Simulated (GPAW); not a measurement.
# CuO (Tenorite) (C2/c) in GPAW: a series of runs

One crystal, CuO (Tenorite), is run at these levels: PBE+U, LDA+U; tasks: eps q, optical spectrum.

Program: GPAW 26.7.0. These are calculated values, not measurements. Logs are shortened: lines on timing, memory, paths and dates and some standing lists are left out, and cuts for length are marked. The log counts tension as positive stress, the text compression.

### Step 1. The crystal as given

The structure is monoclinic, space group C2/c (No. 15). Conventional cell: a = 4.684 Å, b = 3.423 Å, c = 5.129 Å, α = 90.00°, β = 99.54°, γ = 90.00°. Cu (site symmetry -1) is surrounded by 4 O at 1.95 to 1.96 Å. O (site symmetry 2) has 4 Cu at 1.95 to 1.96 Å as nearest neighbours.

### Step 2. Eps q, PBE+U (atoms moved at random, drawn with an rms of 0.05 Å)

The input, run.py:

```python
import numpy as np
from ase.dft.bandgap import bandgap
from ase.io import write
from ase.spacegroup import crystal
from gpaw import GPAW, PW
from gpaw.response.df import DielectricFunction

# Cu 1a
# Cu 1a
# O 1a
# O 1a
atoms = crystal(['Cu', 'Cu', 'O', 'O'],
                basis=[[0.493694, 0.008913, 0.500046],
                       [0.00305, 0.488135, 0.007766],
                       [0.587419, 0.417825, 0.754304],
                       [0.420641, 0.590654, 0.251624]],
                spacegroup=1, setting=1,  # P1
                cellpar=[2.90048429, 2.90048429, 5.1288, 82.3098807, 82.3098807, 72.31471463],
                primitive_cell=True)

calc = GPAW(mode=PW(550),
            xc='PBE',
            kpts={'size': (8, 8, 4), 'gamma': True},
            occupations={'name': 'fermi-dirac', 'width': 0.05},
            setups={'Cu': ':d,1.0'},
            nbands=33,
            convergence={'density': 1e-06},
            maxiter=150,
            txt='gpaw.txt')
atoms.calc = calc
energy = atoms.get_potential_energy()
calc.write('gs.gpw')
write('result.traj', atoms)
print(f'Energy: {energy:.6f} eV')
print('Fermi level:', round(calc.get_fermi_level(), 4), 'eV')
print(f'Gap: {bandgap(calc)[0]:.4f} eV, direct: {bandgap(calc, direct=True)[0]:.4f} eV')

dense = calc.fixed_density(kpts={'size': (9, 9, 5), 'gamma': True},
                           nbands=63, convergence={'bands': 57},
                           update_fermi_level=True, txt='dense.txt')
dense.write('dense.gpw', mode='all')

df = DielectricFunction('dense.gpw', frequencies=np.array([0.0]), hilbert=False, eta=0.001,
                        ecut=60, nbands=57, txt='df.txt')
for q_c in [[0.0, 0.0, 0.2], [0.0, 0.0, 0.4], [0.0, 0.0, 0.6], [0.0, 0.0, 0.8], [0.1111111111, 0.1111111111, 0.0], [0.2222222222, 0.2222222222, 0.0], [0.3333333333, 0.3333333333, 0.0], [0.4444444444, 0.4444444444, 0.0], [0.6666666667, 0.6666666667, 0.0], [0.8888888889, 0.8888888889, 0.0]]:
    e0, e = df.get_dielectric_function(xc='RPA', q_c=q_c, filename=None)
    q = np.linalg.norm(2 * np.pi * np.array(q_c) @ atoms.cell.reciprocal())
    print(q_c, f'|q| = {q:.4f} 1/A: eps {e0[0].real:.4f} without, {e[0].real:.4f} with local fields')
```

Potentials or basis: GPAW PAW data sets (gpaw-data 1.2.1), pw.

On the command line:

```bash
$ OMP_NUM_THREADS=1 python run.py
```

gpaw.txt:

```text
__  _  _
 | _ |_)|_||  |
 |__||  | ||/\| - 26.7.0

Input parameters:
  mode=PW(ecut=550.0),
  convergence={'density': 1e-06},
  kpts=MonkhorstPack(size=(8, 8, 4), gamma=True),
  maxiter=150,
  nbands=33,
  occupations=Occupations(name='fermi-dirac', width=0.05),
  setups={'Cu': ':d,1.0'},
  xc=XC(name='PBE')

Diagonalizing LCAO Hamiltonian
Converting LCAO to pw mode

             O

          Cu
           O

        Cu

Atoms  # Å, Bohr magnetons
|   | symbol |        x |        y |        z |    initial magnetic moments |
|---|--------|----------|----------|----------|-----------------------------|
| 0 |     Cu | 1.782993 | 0.275413 | 2.529167 | ( 0.0000,  0.0000,  0.0000) |
| 1 |     Cu | 0.444288 | 1.352810 | 0.039279 | ( 0.0000,  0.0000,  0.0000) |
| 2 |      O | 2.589647 | 1.532919 | 3.815171 | ( 0.0000,  0.0000,  0.0000) |
| 3 |      O | 1.913200 | 1.758411 | 1.272681 | ( 0.0000,  0.0000,  0.0000) |

Unit cell  # Å
| periodic |        x |        y |        z |  lengths |    angles |
|----------|----------|----------|----------|----------|-----------|
|      yes | 2.900484 | 0.000000 | 0.000000 | 2.900484 | 82.309881 |
|      yes | 0.881133 | 2.763406 | 0.000000 | 2.900484 | 82.309881 |
|      yes | 0.686312 | 0.501520 | 5.057869 | 5.128800 | 72.314715 |

Number of symmetries: 1
Symmetry operations  # r_c * U_cc + t_c -> r_c
|   | kind |            matrix            |
|---|------|------------------------------|
| 0 |  E   |  1, 0, 0,  0, 1, 0,  0, 0, 1 |

BZ-sampling:
  Number of BZ points: 256
  Number of IBZ points: 132

  Monkhorst-Pack size: [8, 8, 4]
  Monkhorst-Pack shift: [0.0625, 0.0625, 0.125]

K-points  # in reciprocal-cell coordinates
|     |                                coordinates |     weight |
|-----|--------------------------------------------|------------|
|   0 | (  0.00000000,   0.00000000,   0.00000000) | 0.00390625 |
|   1 | (  0.00000000,   0.00000000,   0.25000000) | 0.00781250 |
|   2 | (  0.00000000,   0.00000000,   0.50000000) | 0.00390625 |
|   3 | (  0.00000000,   0.12500000,  -0.25000000) | 0.00781250 |
|   4 | (  0.00000000,   0.12500000,   0.00000000) | 0.00781250 |
|   5 | (  0.00000000,   0.12500000,   0.25000000) | 0.00781250 |
|   6 | (  0.00000000,   0.12500000,   0.50000000) | 0.00781250 |
|   7 | (  0.00000000,   0.25000000,  -0.25000000) | 0.00781250 |
|   8 | (  0.00000000,   0.25000000,   0.00000000) | 0.00781250 |
|   9 | (  0.00000000,   0.25000000,   0.25000000) | 0.00781250 |
| ... |                                            |            |
| 131 | (  0.50000000,   0.50000000,   0.50000000) | 0.00390625 |

Plane wave coefficients: 1206
Cutoff: 550.0 eV

Spin-components: 1 (collinear spins)
Bands:           33
Projectors:      22
Spin-degeneracy: 2
Datatype:        complex128

Density:
  Valence electrons: 34.0
  Components: 1
  Grid points: [16 16 28]
  Charge: 0.0  # |e|

Potential:
  Grid points: [16 16 28]

species:
  Cu:
    name:    Copper
    Z:       29.0
    valence: 11
    core:    18
    charge:  0.0  # [|e|]
    Hubbard: {U: 1.0,  # eV
              l: 2,
              scale: True}
    compensation charges:
      type: gauss
      rc: 0.33  # [Å]
      lmax: 2
    cutoffs:
      filter: 2.06  # [Å]
      core: 2.43  # [Å]
    projectors
    | kind |    occ | energy [eV] | rcut [Å] |
    |------|--------|-------------|----------|
    |   4s |  1.000 |      -4.609 |    1.164 |
    |   4p |  0.000 |      -0.698 |    1.164 |
    |   3d | 10.000 |      -5.039 |    1.058 |
    |    s |        |      22.603 |    1.164 |
    |    p |        |      26.513 |    1.164 |
    |    d |        |      22.172 |    1.058 |

    Using partial waves for Cu as LCAO basis

  O:
    name:    Oxygen
    Z:       8.0
    valence: 6
    core:    2
    charge:  0.0  # [|e|]
    compensation charges:
      type: gauss
      rc: 0.21  # [Å]
      lmax: 2
    cutoffs:
      filter: 1.17  # [Å]
      core: 0.83  # [Å]
    projectors
    | kind |    occ | energy [eV] | rcut [Å] |
    |------|--------|-------------|----------|
    |   2s |  2.000 |     -23.961 |    0.688 |
    |   2p |  4.000 |      -9.029 |    0.598 |
    |    s |        |       3.251 |    0.688 |
    |    p |        |      18.182 |    0.598 |
    |    d |        |       0.000 |    0.619 |

    Using partial waves for O as LCAO basis

Reference energy: -94124.608285  # eV

eigensolver:
  PPCG
  Converge bands: occupied
  niter=2

density mixing:
  MSR1-Mixer
  Pratt-step length: 0.05
  Maximum mixing coefficient: 0.75
  Old densities: 10
  SVD Regularization: 0.005
  Good broyden scale: 1.0
  Trust region scale: 1.0
  Backstep threshold: 4.0
  History deletion threshold: 6.0
  Fourier metric: weight=20.0, sigma=0.015

occupation numbers:
  Fermi-Dirac:
    width: 0.0500  # eV

poisson solver:
  ecut: 4400.0  # eV

xc functional:
  name: PBE with 2 nearest neighbor stencil

convergence criteria:
- Maximum integral of absolute [dens]ity change: 1e-06 electrons / valence electron
- Maximum [total energy] change in last 3 cyles: 0.0005 eV / valence electron
- Maximum integral of absolute [eigenst]ate change: 4e-08 eV^2 / valence electron
maximum number of iterations: 150

SCF iterations
|iter     | |      energy | eigst |  dens |
|---------|-|-------------|-------|-------|
|iter:   1| |  -24.336918 | -0.13 |       |
|iter:   2| |  -22.210260 | -2.06 | -0.92 |
|iter:   3| |  -19.983628 | -1.38 | -1.00 |
|iter:   4| |  -19.196265 | -2.56 | -1.23 |
|iter:   5| |  -19.147991 | -3.37 | -1.60 |
|iter:   6| |  -19.122524 | -3.40 | -1.73 |
|iter:   7| |  -19.119706 | -3.59 | -2.39 |
|iter:   8| |  -19.117748c| -4.32 | -2.65 |
|iter:   9| |  -19.117787c| -5.88 | -3.03 |
|iter:  10| |  -19.117806c| -6.37 | -3.36 |
|iter:  11| |  -19.117803c| -7.96c| -4.27 |
|iter:  12| |  -19.117803c| -7.73c| -4.84 |
|iter:  13| |  -19.117803c| -8.20c| -5.14 |
|iter:  14| |  -19.117803c| -9.55c| -5.89 |
|iter:  15| |  -19.117803c|-10.40c| -6.49c|

Converged in 15 steps
Energy contributions relative to reference atoms: (reference = -94124.608285)

Energy contributions:
  Kinetic:           8.495561
  Coulomb:         -12.057185
  Zero:              0.270843
  External:          0.000000
  Xc:              -15.818293
  Entropy:          -0.017457
  Spinorbit:         0.000000
  ----------------------------
  Free energy:     -19.126532
  Extrapolated:    -19.117803

dipole moment: (-9.515695, -6.880553, -10.443158)  # |e|*Ang

Fermi level: 6.472
Eigenvalues  # (at kpt = [0.000, 0.000, 0.000])
| band index |      eig [eV] | occ [0-2] |
|------------|---------------|-----------|
|          0 |       -13.424 |     2.000 |
|        ... |               |           |
|          8 |         3.416 |     2.000 |
|          9 |         3.450 |     2.000 |
|         10 |         3.620 |     2.000 |
|         11 |         3.803 |     2.000 |
|         12 |         3.923 |     2.000 |
|         13 |         4.032 |     2.000 |
[... 8 lines left out ...]
|         22 |        22.225 |     0.000 |
|         23 |        23.048 |     0.000 |
|        ... |               |           |
|         32 |        30.062 |     0.000 |

No gap
No difference between direct/indirect transitions
# Writing to gs.gpw (mode='')
```

Run time: 11 min. Hardware: 1 thread of Arm Neoverse V1, shared host; peak memory 0.71 GiB.

Results:

| Property | Result |
| --- | --- |
| Free energy | -19.1265 eV |
| Band gap on the k mesh | none (metal or under the smearing width) |

Caveat: response on these states lacks terms of the Hamiltonian; the run has no spin polarisation; U without spin polarisation on a metal has little footing.

### Step 3. Eps q, LDA+U

The input, run.py:

```python
import numpy as np
from ase import Atoms
from ase.dft.bandgap import bandgap
from ase.io import write
from gpaw import GPAW, PW
from gpaw.response.df import DielectricFunction

atoms = Atoms(['Cu', 'Cu', 'O', 'O'],
              cell=[[2.34185, -1.7113, 0.0],
                    [2.34185, 1.7113, 0.0],
                    [-0.8500274268, 0.0, 5.0578693947]],
              scaled_positions=[[0.5, 0.0, 0.5],
                                [0.0, 0.5, 0.0],
                                [0.4184, 0.5816, 0.75],
                                [0.5816, 0.4184, 0.25]],
              pbc=True)

calc = GPAW(mode=PW(650),
            xc='LDA',
            kpts={'size': (8, 8, 4), 'gamma': True},
            occupations={'name': 'fermi-dirac', 'width': 0.05},
            setups={'Cu': ':d,1.0'},
            nbands=33,
            convergence={'density': 1e-06},
            maxiter=150,
            txt='gpaw.txt')
atoms.calc = calc
energy = atoms.get_potential_energy()
calc.write('gs.gpw')
write('result.traj', atoms)
print(f'Energy: {energy:.6f} eV')
print('Fermi level:', round(calc.get_fermi_level(), 4), 'eV')
print(f'Gap: {bandgap(calc)[0]:.4f} eV, direct: {bandgap(calc, direct=True)[0]:.4f} eV')

dense = calc.fixed_density(kpts={'size': (8, 8, 4), 'gamma': True},
                           nbands=63, convergence={'bands': 57},
                           update_fermi_level=True, txt='dense.txt')
dense.write('dense.gpw', mode='all')

df = DielectricFunction('dense.gpw', frequencies=np.array([0.0]), hilbert=False, eta=0.001,
                        ecut=50, nbands=57, txt='df.txt')
for q_c in [[0.125, 0.125, 0.25], [0.25, 0.25, 0.5], [0.375, 0.375, 0.75], [0.125, 0.125, 0.0], [0.25, 0.25, 0.0], [0.375, 0.375, 0.0], [0.5, 0.5, 0.0], [0.75, 0.75, 0.0], [0.875, 0.875, 0.0]]:
    e0, e = df.get_dielectric_function(xc='RPA', q_c=q_c, filename=None)
    q = np.linalg.norm(2 * np.pi * np.array(q_c) @ atoms.cell.reciprocal())
    print(q_c, f'|q| = {q:.4f} 1/A: eps {e0[0].real:.4f} without, {e[0].real:.4f} with local fields')
```

Potentials or basis: the program's PAW data sets (release 1.2.1) made for this functional, pw.

On the command line:

```bash
$ OMP_NUM_THREADS=1 python run.py
```

gpaw.txt:

```text
__  _  _
 | _ |_)|_||  |
 |__||  | ||/\| - 26.7.0

Input parameters:
  mode=PW(ecut=650.0),
  convergence={'density': 1e-06},
  kpts=MonkhorstPack(size=(8, 8, 4), gamma=True),
  maxiter=150,
  nbands=33,
  occupations=Occupations(name='fermi-dirac', width=0.05),
  setups={'Cu': ':d,1.0'},
  xc=XC(name='LDA')

Diagonalizing LCAO Hamiltonian
Converting LCAO to pw mode

          O

       Cu
           O
         Cu

Atoms  # Å, Bohr magnetons
|   | symbol |        x |         y |        z |    initial magnetic moments |
|---|--------|----------|-----------|----------|-----------------------------|
| 0 |     Cu | 0.745911 | -0.855650 | 2.528935 | ( 0.0000,  0.0000,  0.0000) |
| 1 |     Cu | 1.170925 |  0.855650 | 0.000000 | ( 0.0000,  0.0000,  0.0000) |
[... 149 lines left out ...]
|iter:   1| |  -28.330450 | +0.09 |       |
|iter:   2| |  -26.189681 | -1.81 | -0.92 |
|iter:   3| |  -23.242554 | -1.17 | -1.01 |
|iter:   4| |  -23.184543 | -3.19 | -1.60 |
|iter:   5| |  -23.167603 | -3.23 | -1.77 |
|iter:   6| |  -23.146546 | -3.48 | -2.05 |
|iter:   7| |  -23.142157 | -4.46 | -2.35 |
|iter:   8| |  -23.142097c| -6.21 | -3.06 |
|iter:   9| |  -23.142075c| -6.16 | -3.29 |
|iter:  10| |  -23.142075c| -7.62c| -4.56 |
|iter:  11| |  -23.142075c| -7.81c| -4.99 |
|iter:  12| |  -23.142075c| -8.85c| -5.60 |
|iter:  13| |  -23.142075c| -9.62c| -6.28c|

Converged in 13 steps
Energy contributions relative to reference atoms: (reference = -93958.010232)

Energy contributions:
  Kinetic:           2.656248
  Coulomb:          -7.810975
  Zero:              0.404160
  External:          0.000000
  Xc:              -18.382860
  Entropy:          -0.017297
  Spinorbit:         0.000000
  ----------------------------
  Free energy:     -23.150723
  Extrapolated:    -23.142075

dipole moment: (-8.334029, -0.000000, -10.995313)  # |e|*Ang

Fermi level: 5.997
Eigenvalues  # (at kpt = [0.000, 0.000, 0.000])
| band index |      eig [eV] | occ [0-2] |
|------------|---------------|-----------|
|          0 |       -13.597 |     2.000 |
|        ... |               |           |
|          8 |         2.972 |     2.000 |
|          9 |         2.973 |     2.000 |
|         10 |         3.138 |     2.000 |
|         11 |         3.382 |     2.000 |
|         12 |         3.406 |     2.000 |
|         13 |         3.548 |     2.000 |
[... 8 lines left out ...]
|         22 |        21.592 |     0.000 |
|         23 |        22.411 |     0.000 |
|        ... |               |           |
|         32 |        30.051 |     0.000 |

No gap
No difference between direct/indirect transitions
# Writing to gs.gpw (mode='')
```

df.txt:

```text
FrequencyGridDescriptor(from 0.000 to 0.000 eV, 1 points)
FrequencyGridDescriptor(from 0.000 to 0.000 eV, 1 points)

Calculating chi0 body with:
    Ground state adapter containing:
    Number of spins: 1
    Number of kpoints: 256
    Number of irreducible kpoints: 132
    Number of completely occupied states: 16
    Number of partially occupied states: 18

    Linear response parametrization:
    q_c: [0.125, 0.125, 0.25]
    Number of frequency points: 1
    Planewave cutoff: 50.0
    Number of bands: 57
    Number of planewaves: 32
    Broadening (eta): 0.001

Integrating chi0 body.
[... 18 lines left out ...]
    Linear response parametrization:
    q_c: [0.25, 0.25, 0.5]
    Number of frequency points: 1
    Planewave cutoff: 50.0
    Number of bands: 57
    Number of planewaves: 32
    Broadening (eta): 0.001

Integrating chi0 body.

Symmetries of q_c:
    Direct symmetries (Uq -> q): 1
    Indirect symmetries (TUq -> q): 0
In total 1 allowed symmetries.

Integral kind: response function

Finished calculating chi0

[... 6 further blocks of this kind ...]
Calculating chi0 body with:
    Ground state adapter containing:
    Number of spins: 1
    Number of kpoints: 256
    Number of irreducible kpoints: 132
    Number of completely occupied states: 16
    Number of partially occupied states: 18

    Linear response parametrization:
    q_c: [0.875, 0.875, 0.0]
    Number of frequency points: 1
    Planewave cutoff: 50.0
    Number of bands: 57
    Number of planewaves: 31
    Broadening (eta): 0.001

Integrating chi0 body.

Symmetries of q_c:
    Direct symmetries (Uq -> q): 1
    Indirect symmetries (TUq -> q): 0
In total 1 allowed symmetries.

Integral kind: response function

Finished calculating chi0
```

Run time: 12 min. Hardware: 1 thread of Arm Neoverse V1, shared host; peak memory 0.69 GiB.

What came out:

* Free energy: -23.1507 eV
* Band gap on the k mesh: none (metal or under the smearing width)

Caveat: response on these states lacks terms of the Hamiltonian; the run has no spin polarisation; U without spin polarisation on a metal has little footing.

[end of part 1 of 2]
